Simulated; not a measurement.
All cells below were computed with PBEsol (plane-wave PAW, no spin polarisation, atoms fixed as given).

**Question.** Rank them by the largest positive Bader charge, smallest first.
A.
Cs2PdI6 (420 eV, 4×4×4 mesh on the cell that ran, as a rule the primitive one, gaussian 0.2669 eV)
```cif
data_structure
_symmetry_space_group_name_H-M 'I4/mmm'
_symmetry_Int_Tables_number 139
_cell_length_a 9.0669
_cell_length_b 9.0669
_cell_length_c 9.3222
_cell_angle_alpha 90.000
_cell_angle_beta 90.000
_cell_angle_gamma 90.000
_cell_volume 766.37
loop_
_atom_site_label
_atom_site_type_symbol
_atom_site_symmetry_multiplicity
_atom_site_Wyckoff_symbol
_atom_site_fract_x
_atom_site_fract_y
_atom_site_fract_z
_atom_site_occupancy
Pd1 Pd 2 a 0.00000 0.00000 0.00000 1
Cs1 Cs 4 d 0.00000 0.50000 0.25000 1
I1 I 8 h 0.29379 0.29379 0.50000 1
I2 I 4 e 0.00000 0.00000 0.65006 1
```
B.
Cs2GeF6 (420 eV, 6×6×6 mesh on the cell that ran, as a rule the primitive one, gaussian 0.1353 eV)
Space group Fm-3m (No. 225). a = 8.998 Å, b = 8.998 Å, c = 8.998 Å, α = 90.00°, β = 90.00°, γ = 90.00°
```json
{"atom": "Ge", "site": "4a", "symmetry": "m-3m", "x": "0.0000", "y": "0.0000", "z": "0.0000"}
{"atom": "Cs", "site": "8c", "symmetry": "-43m", "x": "0.2500", "y": "0.7500", "z": "0.7500"}
{"atom": "F", "site": "24e", "symmetry": "4m.m", "x": "0.2000", "y": "0.0000", "z": "0.0000"}
```
C.
SrGaSiH (420 eV, 6×6×6 mesh on the cell that ran, as a rule the primitive one, fermi-dirac 0.1 eV)
```
Sr H Si Ga
1.0
     4.13709    0.00000    0.00000
    -2.06855    3.58283    0.00000
     0.00000    0.00000    5.06886
Sr H Si Ga
1 1 1 1
Direct
  0.00000 0.00000 0.00000
  0.66670 0.33330 0.87590
  0.33330 0.66670 0.45550
  0.66670 0.33330 0.54230
```

**Answer.** A (+0.81 e), C (+1.34 e), B (+2.66 e).

Origins: Cs2PdI6, a database entry at a rescaled volume; Cs2GeF6, a database entry at a rescaled volume; SrGaSiH, a known structure type with other elements, at an estimated volume. Caveats for one or more cells: no spin-orbit coupling, which can shift this gap by tenths of an eV; wide smearing; the gap is not wide against the smearing; the exchange-correlation potential is rough where the density is thin.

Cost: 3 timed runs behind this (inputs of 4 to 9 atoms) needed 48 s to 2 min of wall time each, on one thread of Arm Neoverse V1 or Arm Neoverse V2. Launch command: `dft run input.yaml --threads 1 --pin off --max-ram 2560MiB --backend cpu --events-out ev --progress --plain --runs-dir out`. The hosts were shared, so the times are rough. The program was a development build.
